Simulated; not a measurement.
## Si: Al on a Si site

All numbers below come from an electronic-structure code, DFT PBE, scalar-relativistic, plane waves, PAW. Settings: 420 eV cutoff, 2×2×2 k-mesh, Gaussian smearing of 0.01 eV, collinear spin in charge 0 alone.

Host crystal, relaxed:

```
Si
1.0
     0.00000    2.73505    2.73505
     2.73505    0.00000    2.73505
     2.73505    2.73505    0.00000
Si
2
Direct
  0.75000 0.75000 0.75000
  0.50000 0.50000 0.50000
```

Supercell of 16 atoms, rows in host cell vectors: 0 -2 2; 0 0 2; -2 0 2. Atoms relax at the host's cell from a start displaced at random by 0.06 Å near the defect, so other minima may exist. The cell is small, so energies carry finite-size errors of tenths of an eV. The host's Kohn–Sham gap is 0.61 eV. Atoms are taken from and returned to the elements' standard states. Charged cells are corrected for image charges with the computed static dielectric tensor (mean 13.0) and aligned with the host's potential at far atoms (alignment terms reach 0.11 eV; the program doubts the alignment in some charges, where it is up to 0.11 eV). No band-filling term is added, and the Fermi level counts from the host's valence band top.

Defect: Al on a Si site at (0.750, 0.750, 0.750) of the host cell.

(1) What is the formation energy of the neutral defect?

(2) Does the neutral defect carry a moment, and how do its surroundings relax?

(3) Charges 0, -1 were computed. Which is stable where in the gap?

Answers

(1) 0.84 eV.

(2) It changes the cell's moment by 0.25 μB (a fraction, from partly filled bands). The nearest neighbours before are 4 Si at 2.37 Å; after relaxation the atoms near the site are 3 Si at 2.41 Å, 1 Si at 2.44 Å; the largest move is 0.07 Å.

(3) Among the charges computed the stable one is 0 at the valence band top, changing to -1 at 0.52 eV. In charge 0 the cell has partly filled bands: a level of the defect may be part filled, the carrier may sit in the host's bands, or levels may cross between the k points, so transitions that involve it are doubtful. Levels between neighbouring charges: (0/-1) 0.52 eV.

Cost: 3 runs of about 5 core-minutes in all, on Intel Xeon Processor @ 2.10GHz (Emerald Rapids) (shared hosts).